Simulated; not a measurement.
Run this with the program, Python API and show what comes out.

The script, `sns2.py`:
```python
"""Change of polarisation in SnS2 when one atom moves."""

from dataclasses import dataclass

import dft as az
import numpy as np


@dataclass(frozen=True)
class RunConfig:
    functional: str = "lda"
    kspacing: float = 0.36
    scf_tol: float = 1e-08
    smearing: str = "fixed"


opts = RunConfig()


def main() -> None:
    cell = (
        az.Lattice.of([-2.96324852, 2.96324852, 4.91111936], [2.96324852, -2.96324852, 4.91111936], [2.96324852, 2.96324852, -4.91111936])
        .atom("Sn", [0.75, 0.25, 0.5])
        .atom("Sn", [0.0, 0.0, 0.0])
        .atom("S", [0.875, 0.880262, 0.505262])
        .atom("S", [0.119738, 0.625, 0.994738])
        .atom("S", [0.375, 0.369738, 0.494738])
        .atom("S", [0.630262, 0.125, 0.005262])
    )

    def polarisation(structure):
        return (
            structure.calculation()
            .functional(opts.functional)
            .basis(31 * az.Ry)
            .kpoints(spacing=opts.kspacing)
            .scf(tolerance=opts.scf_tol)
            .occupations(opts.smearing)
            .polarization()
            .run()
            .polarization()
        )


    vectors = np.array(cell.lattice.vectors)
    shifted = cell.move(0, to=np.array(cell.sites[0].position) + 0.01 * np.linalg.inv(vectors)[0])
    before, after = polarisation(cell), polarisation(shifted)
    for label, p in (("as typed", before), ("shifted", after)):
        print(label, "reduced polarisation:", [round(axis.reduced, 4) for axis in p.axes], "modulo", p.modulus)
    # take the change on the nearest branch, then turn it into a dipole per cell
    change = np.array([b.reduced - a.reduced for a, b in zip(before.axes, after.axes)])
    change -= before.modulus * np.round(change / before.modulus)
    dipole = change @ vectors
    print("dipole change (e A):", np.round(dipole, 4) + 0.0)
    print("column of the Born charge of", cell.sites[0].symbol, "for a shift along x:", np.round(dipole / 0.01, 2) + 0.0)


if __name__ == "__main__":
    main()
```

Running `python sns2.py` prints:
```text
as typed reduced polarisation: [23.0, 15.0, 18.0] modulo 2
shifted reduced polarisation: [22.998, 15.0051, 20.0031] modulo 2
dipole change (e A): [ 0.0301 -0.0118  0.    ]
column of the Born charge of Sn for a shift along x: [ 3.01 -1.18  0.  ]
```

Notes:
- This cell is a computed structure, which may not be the phase found in nature.
- Polarisation is defined up to a quantum, so only the change along a continuous path has meaning.
- Wall time of the script: 100 s on 1 thread of AMD EPYC 7R43 64-Core Processor (Zen 3) (shared host), peak memory 0.64 GiB.

(Lines on the test bed's own set-up are left out of the output.)
